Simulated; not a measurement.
Crystal: CSO.

```
S O C
1.0
     2.60072   -3.62786    0.00000
     2.60072    3.62786    0.00000
    -0.93099    0.00000    4.14162
S O C
1 1 1
Direct
  0.31168 0.31168 0.99850
  0.78374 0.78374 0.43643
  0.58039 0.58039 0.24835
```

The cell comes from a database or a generator and needn't be the stable form of this composition.

Base run:

| Property | Result |
| --- | --- |
| Program | unnamed code |
| Functional | PBE |
| Potentials or basis | built-in PAW |
| Cutoff | 420 eV (not typed: the program's choice for these potentials) |
| k mesh | 7 × 7 × 7 |
| Occupations | fermi-dirac, width 0.05 eV |
| Spin | no spin polarisation |

Its results: band gap on the k mesh 4.92 eV, indirect (least direct gap 4.99 eV); pressure 0.1 GPa; largest force 0.987 eV/Å.

Q: The run is repeated on the same cell with these changes: functional from PBE to LDA. What comes out?

A: Band gap on the k mesh 4.78 eV, indirect (least direct gap 4.86 eV); pressure -2.2 GPa; largest force 1.479 eV/Å.

LDA binds more tightly than PBE, so the same cell stands under less pressure.

Caveats: the PAW data sets come from PBE, with cores solved anew for the run's functional, which leaves a small shift of forces and pressure (some runs); forces of over 1 eV/Å show positions far from the minimum, so gaps and moduli don't describe the material at rest (some runs).

Wall times with 3 atoms in the input: LDA band structure, 15 s on one thread of Intel Xeon at 2.3 GHz; PBE band structure, 21 s on 2 threads of Arm Neoverse N1. Launch command of the longer: `dft run input.yaml --threads 2 --pin off --max-ram 5632MiB --backend cpu --events-out ev --progress --plain --runs-dir out`. Each time covers all that its run computed. The hosts were shared, so the times are rough. The program was a development build.
